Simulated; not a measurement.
GaN: symmetry broken, then relaxed

Level of theory: DFT LDA, scalar-relativistic, plane waves, PAW. Settings: plane waves to 420 eV, k-mesh 6×6×6 (Γ-centred), Gaussian smearing 0.05 eV. No spin polarisation. Energies are free energies at this smearing, counted from the undisturbed cell; pressure is positive in compression.

The starting cell (relaxed at this level; this rock-salt form isn't the usual structure):

```
CELL_PARAMETERS angstrom
0.00000 4.18100 -4.18100
-4.18100 0.00000 -4.18100
-4.18100 4.18100 0.00000
ATOMIC_POSITIONS crystal
Ga 0.50000 0.50000 0.00000
Ga 0.00000 0.50000 0.00000
Ga 0.50000 0.00000 0.00000
Ga 0.00000 0.00000 0.00000
Ga 0.50000 0.50000 0.50000
Ga 0.00000 0.50000 0.50000
Ga 0.50000 0.00000 0.50000
Ga 0.00000 0.00000 0.50000
N 0.75000 0.75000 0.25000
N 0.25000 0.75000 0.25000
N 0.75000 0.25000 0.25000
N 0.25000 0.25000 0.25000
N 0.75000 0.75000 0.75000
N 0.25000 0.75000 0.75000
N 0.75000 0.25000 0.75000
N 0.25000 0.25000 0.75000
```

The atoms are displaced (Å, in the unstrained cell):

| atom | ux | uy | uz |
| --- | --- | --- | --- |
| Ga1 | 0.030 | 0.022 | 0.028 |
| Ga2 | 0.030 | 0.022 | 0.028 |
| Ga3 | 0.030 | 0.022 | 0.028 |
| Ga4 | 0.030 | 0.022 | 0.028 |
| Ga5 | -0.457 | -0.324 | -0.425 |
| Ga6 | 0.030 | 0.022 | 0.028 |
| Ga7 | 0.030 | 0.022 | 0.028 |
| Ga8 | 0.030 | 0.022 | 0.028 |
| N9 | 0.030 | 0.022 | 0.028 |
| N10 | 0.030 | 0.022 | 0.028 |
| N11 | 0.030 | 0.022 | 0.028 |
| N12 | 0.030 | 0.022 | 0.028 |
| N13 | 0.030 | 0.022 | 0.028 |
| N14 | 0.030 | 0.022 | 0.028 |
| N15 | 0.030 | 0.022 | 0.028 |
| N16 | 0.030 | 0.022 | 0.028 |

Cell and atoms are then relaxed.

Problem. Does the relaxation return to the undisturbed structure?

Solution. Yes (up to a choice of domain or origin): same space group and volume, and an energy 0.0 meV/atom from it. The disturbance itself cost 224.1 meV/atom. The final space group reads Fm-3m (tolerance 0.05 Å) and the volume changes by -0.03 %.

Final structure:

```
Ga N
1.0
     0.00027    4.18041   -4.18102
    -4.18058    0.00013   -4.18062
    -4.18076    4.18019    0.00005
Ga N
8 8
Cartesian
  -2.0900 2.0906 -4.1807
  -2.0901 0.0003 -2.0901
  -4.1806 6.2699 -2.0909
  -4.1803 0.0004 -4.1803
  -4.1814 4.1796 -4.1818
  -4.1807 2.0905 -2.0901
  -2.0909 4.1806 -2.0910
  -2.0906 6.2701 -4.1809
  -4.1791 4.1808 -6.2714
  -4.1795 2.0902 -4.1799
  -2.0900 4.1801 -4.1816
  -2.0889 2.0921 -2.0889
  -6.2715 6.2687 -6.2721
  -6.2711 4.1807 -4.1796
  -4.1813 6.2705 -4.1816
  -4.1815 4.1800 -2.0902
```

The relaxation, step by step (energy from the first step; small jumps at an unchanged geometry come where the plane waves are selected anew for the new cell):

| step | ΔE (meV/atom) | largest force component (eV/Å) | pressure (GPa) |
| --- | --- | --- | --- |
| 1 | 0.0 | 7.330 | 10.52 |
| 2 | -135.2 | 3.964 | 5.35 |
| 3 | -186.4 | 1.598 | 1.77 |
| 4 | -216.4 | 0.627 | 0.22 |
| 5 | -224.1 | 0.006 | 0.06 |
| 6 | -224.1 | 0.006 | 0.06 |

Cost: 3 runs of about 24 core-minutes in all, on Arm Neoverse V2 (shared hosts).